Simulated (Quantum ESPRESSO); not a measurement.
# KI (Fm-3m) in Quantum ESPRESSO: a series of runs, part 2 of 2

Quantum ESPRESSO 7.5. Earlier steps stand in the parts before.

**3. Single point, LDA, 41.45 Å³/atom**

The input, pw.in:

```
&CONTROL
  calculation = 'scf'
  prefix = 'pwscf'
  outdir = './tmp'
  pseudo_dir = './pseudo'
  tstress = .true.
  disk_io = 'nowf'
/
&SYSTEM
  ibrav = 0
  nat = 2
  ntyp = 2
  ecutwfc = 45
  ecutrho = 360
  nbnd = 14
  occupations = 'smearing'
  smearing = 'fd'
  degauss = 0.00367493
/
&ELECTRONS
  conv_thr = 4d-10
  electron_maxstep = 120
  mixing_beta = 0.5
/
ATOMIC_SPECIES
I    126.9045 i_lda_v1.uspp.F.UPF
K     39.0983 k_lda_v1.4.uspp.F.UPF
CELL_PARAMETERS angstrom
   0.0000000000    3.4606573152    3.4606573152
   3.4606573152    0.0000000000    3.4606573152
   3.4606573152    3.4606573152    0.0000000000
ATOMIC_POSITIONS crystal
I      0.5000000000    0.5000000000    0.5000000000
K      0.0000000000    0.0000000000    0.0000000000
K_POINTS automatic
7 7 7 0 0 0
```

Potentials or basis: GBRV 1.5 LDA.

The run is started by

```console
$ OMP_NUM_THREADS=1 mpirun -n 2 pw.x -nk 2 -in pw.in > pw.out
```

pw.out:

```text
This program is part of the open-source Quantum ESPRESSO suite
     for quantum simulation of materials; please cite
         "P. Giannozzi et al., J. Phys.:Condens. Matter 21 395502 (2009);
         "P. Giannozzi et al., J. Phys.:Condens. Matter 29 465901 (2017);
         "P. Giannozzi et al., J. Chem. Phys. 152 154105 (2020);
     in publications or presentations arising from this work. More details at

     Message from routine setup:
     using ibrav=0 with symmetry is DISCOURAGED, use correct ibrav instead

     K-points division:     npool     =       2
     Subspace diagonalization in iterative solution of the eigenvalue problem:
     a serial algorithm will be used

     G-vector sticks info
     --------------------
     sticks:   dense  smooth     PW     G-vecs:    dense   smooth      PW
     Sum        2107    1069    313                64431    22899    3695

     Using Slab Decomposition

     bravais-lattice index     =            0
     lattice parameter (alat)  =       9.2485  a.u.
     unit-cell volume          =     559.3741 (a.u.)^3
     number of atoms/cell      =            2
     number of atomic types    =            2
     number of electrons       =        16.00
     number of Kohn-Sham states=           14
     kinetic-energy cutoff     =      45.0000  Ry
     charge density cutoff     =     360.0000  Ry
     scf convergence threshold =      4.0E-10
     mixing beta               =       0.5000
     number of iterations used =            8  plain     mixing
     Exchange-correlation=  SLA  PZ   NOGX NOGC
                           (   1   1   0   0   0   0   0)

     celldm(1)=   9.248525  celldm(2)=   0.000000  celldm(3)=   0.000000
     celldm(4)=   0.000000  celldm(5)=   0.000000  celldm(6)=   0.000000

     crystal axes: (cart. coord. in units of alat)
               a(1) = (   0.000000   0.707107   0.707107 )
               a(2) = (   0.707107   0.000000   0.707107 )
               a(3) = (   0.707107   0.707107   0.000000 )

     reciprocal axes: (cart. coord. in units 2 pi/alat)
               b(1) = ( -0.707107  0.707107  0.707107 )
               b(2) = (  0.707107 -0.707107  0.707107 )
               b(3) = (  0.707107  0.707107 -0.707107 )

     PseudoPot. # 1 for I  read from file:
     i_lda_v1.uspp.F.UPF
     Pseudo is Ultrasoft + core correction, Zval =  7.0
     Generated by new atomic code, or converted to UPF format
     Using radial grid of  893 points,  6 beta functions with:
                l(1) =   0
                l(2) =   0
                l(3) =   1
                l(4) =   1
                l(5) =   2
                l(6) =   2
     Q(r) pseudized with  8 coefficients,  rinner =    1.500   1.500   1.500
                                                       1.500   1.500

     PseudoPot. # 2 for K  read from file:
     k_lda_v1.4.uspp.F.UPF
     Pseudo is Ultrasoft + core correction, Zval =  9.0
     Generated by new atomic code, or converted to UPF format
     Using radial grid of  841 points,  6 beta functions with:
                l(1) =   0
                l(2) =   0
                l(3) =   1
                l(4) =   1
                l(5) =   2
                l(6) =   2
     Q(r) pseudized with  6 coefficients,  rinner =    1.500   1.500   1.500
                                                       1.500   1.500

     atomic species   valence    mass     pseudopotential
     I                 7.00   126.90450     I ( 1.00)
     K                 9.00    39.09830     K ( 1.00)

     48 Sym. Ops., with inversion, found

   Cartesian axes

     site n.     atom                  positions (alat units)
         1        I      tau(   1) = (   0.7071068   0.7071068   0.7071068  )
         2        K      tau(   2) = (   0.0000000   0.0000000   0.0000000  )

     number of k points=    20  Fermi-Dirac smearing, width (Ry)=  0.0037
                       cart. coord. in units 2pi/alat
        k(    1) = (   0.0000000   0.0000000   0.0000000), wk =   0.0058309
        k(    2) = (   0.1010153   0.1010153  -0.1010153), wk =   0.0466472
        k(    3) = (   0.2020305   0.2020305  -0.2020305), wk =   0.0466472
        k(    4) = (   0.3030458   0.3030458  -0.3030458), wk =   0.0466472
        k(    5) = (   0.2020305  -0.0000000   0.0000000), wk =   0.0349854
        k(    6) = (   0.3030458   0.1010153  -0.1010153), wk =   0.1399417
[... 12 lines left out ...]
        k(   19) = (  -0.1010153  -0.5050763   0.7071068), wk =   0.1399417
        k(   20) = (   0.0000000  -0.4040610   0.6060915), wk =   0.1399417

     Dense  grid:    64431 G-vectors     FFT dimensions: (  60,  60,  60)

     Smooth grid:    22899 G-vectors     FFT dimensions: (  40,  40,  40)

     Check: negative core charge=   -0.000001

     Initial potential from superposition of free atoms

     starting charge      15.4971, renormalised to      16.0000
     Starting wfcs are   12 randomized atomic wfcs +    2 random wfcs

     Self-consistent Calculation

     iteration #  1     ecut=    45.00 Ry     beta= 0.50
     Davidson diagonalization with overlap
     ethr =  1.00E-02,  avg # of iterations = 10.6

     Threshold (ethr) on eigenvalues was too large:
     Diagonalizing with lowered threshold

     Davidson diagonalization with overlap
     ethr =  5.60E-04,  avg # of iterations =  3.8

     total energy              =    -121.85987481 Ry
     estimated scf accuracy    <       0.08500264 Ry

     iteration #  2     ecut=    45.00 Ry     beta= 0.50
     Davidson diagonalization with overlap
     ethr =  5.31E-04,  avg # of iterations =  3.4
[... 43 lines left out ...]
     total energy              =    -121.87587584 Ry
     estimated scf accuracy    <          8.2E-10 Ry

     iteration #  9     ecut=    45.00 Ry     beta= 0.50
     Davidson diagonalization with overlap
     ethr =  5.14E-12,  avg # of iterations =  7.2

     End of self-consistent calculation

          k = 0.0000 0.0000 0.0000 (  2741 PWs)   bands (ev):

   -26.5573 -10.2475 -10.2475 -10.2475  -9.1871   1.5283   1.5283   1.5283
     5.2763   7.7951   7.7951   7.7951   8.6042   8.6042

          k = 0.1010 0.1010-0.1010 (  2818 PWs)   bands (ev):

   -26.5567 -10.3059 -10.2483 -10.2483  -9.1003   1.1392   1.4435   1.4435
     5.8099   7.7162   8.0280   8.0280   8.8650   8.8650

          k = 0.2020 0.2020-0.2020 (  2854 PWs)   bands (ev):

   -26.5553 -10.4136 -10.2496 -10.2496  -8.9260   0.4751   1.2670   1.2670
     6.5630   8.1332   8.6240   8.6240   9.5813   9.5813

          k = 0.3030 0.3030-0.3030 (  2863 PWs)   bands (ev):

   -26.5542 -10.4851 -10.2507 -10.2507  -8.7986   0.0493   1.1370   1.1370
     6.8116   9.0224   9.3968   9.3968  10.1663  10.1663

          k = 0.2020-0.0000 0.0000 (  2826 PWs)   bands (ev):

   -26.5565 -10.3065 -10.2526 -10.2526  -9.0868   1.0510   1.4304   1.4304
     5.9345   7.3003   8.3204   8.3204   8.7496   9.1092

          k = 0.3030 0.1010-0.1010 (  2851 PWs)   bands (ev):

   -26.5554 -10.3744 -10.2563 -10.2540  -8.9735   0.6112   1.2602   1.2991
     6.6234   7.2365   8.8524   8.8649   9.2694   9.6262

          k = 0.4041 0.2020-0.2020 (  2852 PWs)   bands (ev):
[... 11 lines left out ...]
   -26.5545 -10.4314 -10.2641 -10.2488  -8.8744   0.3207   1.1050   1.1766
     7.0286   8.0673   8.8330   8.9215   9.9012  10.2004

          k =-0.0000-0.2020 0.2020 (  2838 PWs)   bands (ev):

   -26.5558 -10.3626 -10.2579 -10.2466  -9.0008   0.7543   1.3130   1.3253
     6.4410   7.5407   8.2262   8.6251   9.2223   9.4158

          k = 0.4041-0.0000 0.0000 (  2862 PWs)   bands (ev):

   -26.5547 -10.3531 -10.2638 -10.2638  -8.9823   0.5101   1.2474   1.2474
     6.5821   6.9046   9.1246   9.6182   9.6900   9.6900

          k = 0.5051 0.1010-0.1010 (  2858 PWs)   bands (ev):

   -26.5537 -10.3662 -10.2718 -10.2664  -8.9451   0.3946   1.0432   1.1545
     6.5895   7.4985   9.1935   9.4582  10.3718  10.5224

          k =-0.1010-0.5051 0.5051 (  2854 PWs)   bands (ev):

   -26.5532 -10.3893 -10.2870 -10.2622  -8.8892   0.3987   0.7592   1.0899
     7.0566   8.4119   8.6424   9.9257   9.9760  10.3468

          k = 0.0000-0.4041 0.4041 (  2858 PWs)   bands (ev):

   -26.5536 -10.4172 -10.2845 -10.2544  -8.8577   0.3347   0.8185   1.0989
     7.6549   8.1290   8.5137   9.4366   9.9404  10.5929

          k = 0.6061-0.0000 0.0000 (  2842 PWs)   bands (ev):

   -26.5532 -10.3230 -10.2727 -10.2727  -9.0044   0.3911   1.1288   1.1288
     6.1695   7.1891   9.4962   9.7520  10.9245  10.9878

          k =-0.0000-0.6061 0.6061 (  2858 PWs)   bands (ev):

   -26.5530 -10.3095 -10.3054 -10.2709  -8.9777   0.4454   0.9224   1.1001
     6.4043   7.4883   9.7124   9.7160  10.0601  10.8380

          k = 0.4041 0.2020 0.0000 (  2857 PWs)   bands (ev):

   -26.5543 -10.3966 -10.2701 -10.2555  -8.9139   0.4086   1.0949   1.1566
     7.1174   7.3398   8.9125   9.4470   9.7623  10.0640

          k =-0.2020-0.4041 0.6061 (  2842 PWs)   bands (ev):

   -26.5535 -10.4119 -10.2767 -10.2618  -8.8675   0.3180   0.8808   1.0576
     7.3869   8.1237   8.5480   9.8760  10.1228  10.3511

          k =-0.1010-0.5051 0.7071 (  2860 PWs)   bands (ev):

   -26.5531 -10.3443 -10.2833 -10.2799  -8.9420   0.4531   0.9533   0.9742
     6.7670   7.7458   8.9063   9.8595  10.1429  10.9303

          k = 0.0000-0.4041 0.6061 (  2841 PWs)   bands (ev):

   -26.5530 -10.3574 -10.2962 -10.2757  -8.9061   0.6050   0.6418   0.9646
     7.3943   8.2116   8.2375   9.6922  10.3018  10.7632

     the Fermi energy is     4.2606 ev

!    total energy              =    -121.87587584 Ry
     estimated scf accuracy    <          8.9E-11 Ry
     smearing contrib. (-TS)   =      -0.00000000 Ry
     internal energy E=F+TS    =    -121.87587584 Ry

     The total energy is F=E-TS. E is the sum of the following terms:
     one-electron contribution =     -28.03644099 Ry
     hartree contribution      =      18.61555298 Ry
     xc contribution           =     -56.38674114 Ry
     ewald contribution        =     -56.06824669 Ry

     convergence has been achieved in   9 iterations

     Computing stress (Cartesian axis) and pressure

          total   stress  (Ry/bohr**3)                   (kbar)     P=       -7.97
  -0.00005421  -0.00000000  -0.00000000           -7.97       -0.00       -0.00
  -0.00000000  -0.00005421  -0.00000000           -0.00       -7.97       -0.00
  -0.00000000  -0.00000000  -0.00005421           -0.00       -0.00       -7.97

=------------------------------------------------------------------------------=
   JOB DONE.
=------------------------------------------------------------------------------=
```

Wall time 13 s (2 MPI ranks of Arm Neoverse V2, shared host); peak memory 0.34 GiB.

Results:

- Free energy: -1658.2058 eV
- Pressure: -0.8 GPa
- Band gap on the k mesh: 3.75 eV, direct

Caveat: spin-orbit coupling is left out, which moves the levels of the heavy elements.

**4. Single point, LDA, 42.33 Å³/atom**

Edit pw.in of step 3 so:

```diff
@@ -28,5 +28,5 @@
 CELL_PARAMETERS angstrom
-   0.0000000000    3.4606573152    3.4606573152
-   3.4606573152    0.0000000000    3.4606573152
-   3.4606573152    3.4606573152    0.0000000000
+   0.0000000000    3.4850289444    3.4850289444
+   3.4850289444    0.0000000000    3.4850289444
+   3.4850289444    3.4850289444    0.0000000000
 ATOMIC_POSITIONS crystal
```

The run is started by

```console
$ OMP_NUM_THREADS=1 mpirun -n 2 pw.x -nk 2 -in pw.in > pw.out
```

It took 12 s on 2 MPI ranks of Arm Neoverse V2, shared host; peak memory 0.36 GiB.

Results (log left out):

| Property | Result |
| --- | --- |
| Free energy | -1658.1972 eV |
| Pressure | -1.0 GPa |
| Band gap on the k mesh | 3.70 eV, direct |

Caveat: spin-orbit coupling is left out, which moves the levels of the heavy elements.

**5. Single point, LDA, 43.21 Å³/atom**

Edit pw.in of step 4 so:

```diff
@@ -28,5 +28,5 @@
 CELL_PARAMETERS angstrom
-   0.0000000000    3.4850289444    3.4850289444
-   3.4850289444    0.0000000000    3.4850289444
-   3.4850289444    3.4850289444    0.0000000000
+   0.0000000000    3.5090643863    3.5090643863
+   3.5090643863    0.0000000000    3.5090643863
+   3.5090643863    3.5090643863    0.0000000000
 ATOMIC_POSITIONS crystal
```

The run is started by

```console
$ OMP_NUM_THREADS=1 mpirun -n 2 pw.x -nk 2 -in pw.in > pw.out
```

Run time: 17 s. Hardware: 2 MPI ranks of Arm Neoverse V2, shared host; peak memory 0.36 GiB.

It converged, with:

```
Free energy            : -1658.1859 eV
Pressure               : -1.3 GPa
Band gap on the k mesh : 3.65 eV, direct
```

Caveat: spin-orbit coupling is left out, which moves the levels of the heavy elements.

**6. Single point, LDA, 44.09 Å³/atom**

Edit pw.in of step 5 so:

```diff
@@ -28,5 +28,5 @@
 CELL_PARAMETERS angstrom
-   0.0000000000    3.5090643863    3.5090643863
-   3.5090643863    0.0000000000    3.5090643863
-   3.5090643863    3.5090643863    0.0000000000
+   0.0000000000    3.5327750000    3.5327750000
+   3.5327750000    0.0000000000    3.5327750000
+   3.5327750000    3.5327750000    0.0000000000
 ATOMIC_POSITIONS crystal
```

Potentials or basis: GBRV 1.5 LDA.

The run is started by

```console
$ OMP_NUM_THREADS=1 mpirun -n 2 pw.x -nk 2 -in pw.in > pw.out
```

Wall time 18 s (2 MPI ranks of Arm Neoverse V2, shared host); peak memory 0.36 GiB.

The run converged. Its results:

| Item | Value |
| --- | --- |
| Free energy | -1658.1724 eV |
| Pressure | -1.5 GPa |
| Band gap on the k mesh | 3.60 eV, direct |

Caveat: spin-orbit coupling is left out, which moves the levels of the heavy elements.

**7. Single point, LDA, 44.97 Å³/atom**

Edit pw.in of step 6 so:

```diff
@@ -28,5 +28,5 @@
 CELL_PARAMETERS angstrom
-   0.0000000000    3.5327750000    3.5327750000
-   3.5327750000    0.0000000000    3.5327750000
-   3.5327750000    3.5327750000    0.0000000000
+   0.0000000000    3.5561715428    3.5561715428
+   3.5561715428    0.0000000000    3.5561715428
+   3.5561715428    3.5561715428    0.0000000000
 ATOMIC_POSITIONS crystal
```

The run is started by

```console
$ OMP_NUM_THREADS=1 mpirun -n 2 pw.x -nk 2 -in pw.in > pw.out
```

Run time: 17 s. Hardware: 2 MPI ranks of Arm Neoverse V2, shared host; peak memory 0.36 GiB.

The run converged. Its results:

```
Free energy            : -1658.1568 eV
Pressure               : -1.6 GPa
Band gap on the k mesh : 3.56 eV, direct
```

Caveat: spin-orbit coupling is left out, which moves the levels of the heavy elements; an odd mesh through Γ misses points on the zone boundary, where band edges often lie.

**8. Single point, LDA, 45.85 Å³/atom**

Edit pw.in of step 7 so:

```diff
@@ -28,5 +28,5 @@
 CELL_PARAMETERS angstrom
-   0.0000000000    3.5561715428    3.5561715428
-   3.5561715428    0.0000000000    3.5561715428
-   3.5561715428    3.5561715428    0.0000000000
+   0.0000000000    3.5792642128    3.5792642128
+   3.5792642128    0.0000000000    3.5792642128
+   3.5792642128    3.5792642128    0.0000000000
 ATOMIC_POSITIONS crystal
```

The run is started by

```console
$ OMP_NUM_THREADS=1 mpirun -n 2 pw.x -nk 2 -in pw.in > pw.out
```

Wall time 17 s (2 MPI ranks of Arm Neoverse V2, shared host); peak memory 0.38 GiB.

Results (log left out):

```yaml
Free_energy: -1658.1397 eV
Pressure: -1.8 GPa
Band_gap_on_the_k_mesh: 3.52 eV, direct
```

Caveat: spin-orbit coupling is left out, which moves the levels of the heavy elements; an odd mesh through Γ misses points on the zone boundary, where band edges often lie.

**9. Single point, LDA, 46.74 Å³/atom**

Edit pw.in of step 8 so:

```diff
@@ -28,5 +28,5 @@
 CELL_PARAMETERS angstrom
-   0.0000000000    3.5792642128    3.5792642128
-   3.5792642128    0.0000000000    3.5792642128
-   3.5792642128    3.5792642128    0.0000000000
+   0.0000000000    3.6020626887    3.6020626887
+   3.6020626887    0.0000000000    3.6020626887
+   3.6020626887    3.6020626887    0.0000000000
 ATOMIC_POSITIONS crystal
```

Potentials or basis: GBRV 1.5 LDA.

The run is started by

```console
$ OMP_NUM_THREADS=1 mpirun -n 2 pw.x -nk 2 -in pw.in > pw.out
```

Wall time 20 s (2 MPI ranks of Arm Neoverse V2, shared host); peak memory 0.38 GiB.

The run converged. Its results:

```yaml
Free_energy: -1658.1210 eV
Pressure: -1.9 GPa
Band_gap_on_the_k_mesh: 3.48 eV, direct
```

Caveat: spin-orbit coupling is left out, which moves the levels of the heavy elements; an odd mesh through Γ misses points on the zone boundary, where band edges often lie.

**10. Equation of state, LDA**

Potentials or basis: GBRV 1.5 LDA.

No new run: the results of the series are fitted here.

Results:

```
Equilibrium volume : 39.68 Å³/atom (rough: see the caveat)
Bulk modulus       : 16.8 GPa (rough)
```

Energy against volume, from the lowest point:
| volume (Å³/atom) | energy (meV/atom) |
| --- | --- |
| 41.445 | 0.00 |
| 42.327 | 4.30 |
| 43.209 | 9.93 |
| 44.091 | 16.70 |
| 44.973 | 24.50 |
| 45.854 | 33.04 |
| 46.736 | 42.40 |

Caveat: the minimum lies near or beyond the end of the volumes run. The run has no spin-orbit coupling, so splittings on I are missing.

**11. Against experiment**

Step 2. Against the measured gap of KI, 6.32 eV (a printed reference work, monograph), the calculated 4.57 eV is off by -1.75 eV. Spin-orbit coupling on I is left out. The value is that of r2SCAN, without temperature or zero-point motion.
